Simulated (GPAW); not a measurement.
Crystal: LiO.

```
O Li
1.0
     2.53812    0.00000    0.00000
     0.00000    2.53812    0.00000
     0.00000    0.00000    2.53812
O Li
1 1
Cartesian
  0.0000 0.0000 0.0000
  1.2691 1.2691 1.2691
```

The cell comes from a database or a generator and needn't be the stable form of this composition.

| Property | Result |
| --- | --- |
| Program | GPAW 26.7.0 |
| Task | single point |
| Functional | PBE |
| Potentials or basis | GPAW PAW data sets (gpaw-data 1.2.1) |
| Cutoff | 800 eV |
| Basis | pw |
| k mesh | 10 × 10 × 10 |
| Occupations | fermi-dirac, width 0.05 eV |
| Spin | no spin polarisation |

On this cell: pressure -3.2 GPa; largest force zero by symmetry; band gap on the k mesh none (metal or under the smearing width).

The same run follows on a disturbed copy (atoms moved at random, drawn with an rms of 0.05 Å):

```xyz
2
Lattice="2.5381 0.0000 0.0000 0.0000 2.5381 0.0000 0.0000 0.0000 2.5381" Properties=species:S:1:pos:R:3 pbc="T T T"
O    -0.0139    0.0230   -0.0007
Li    1.2201    1.2522    1.2749
```

**Question.** What does the disturbed cell give?

**Answer.** The energy (extrapolated to zero smearing) moves by +1.0 meV/atom; pressure -3.1 GPa; largest force 0.076 eV/Å; band gap on the k mesh none (metal or under the smearing width).

Forces on the atoms (eV/Å):
```
O   -0.050 -0.057  0.010
Li   0.050  0.057 -0.010
```

Stress tensor (GPa, compression positive):
```
-3.13  0.11 -0.02
 0.11 -3.15 -0.02
-0.02 -0.02 -3.06
```

Caveats: an odd number of electrons without spin polarisation forces a metal; a magnetic or distorted state may lie lower.

Of two timed runs behind this (PBE single point; inputs of 2 atoms), the shorter took 11 s of wall time and the longer 87 s, on one thread of Arm Neoverse V1. The hosts were shared with other jobs, which can slow a run.
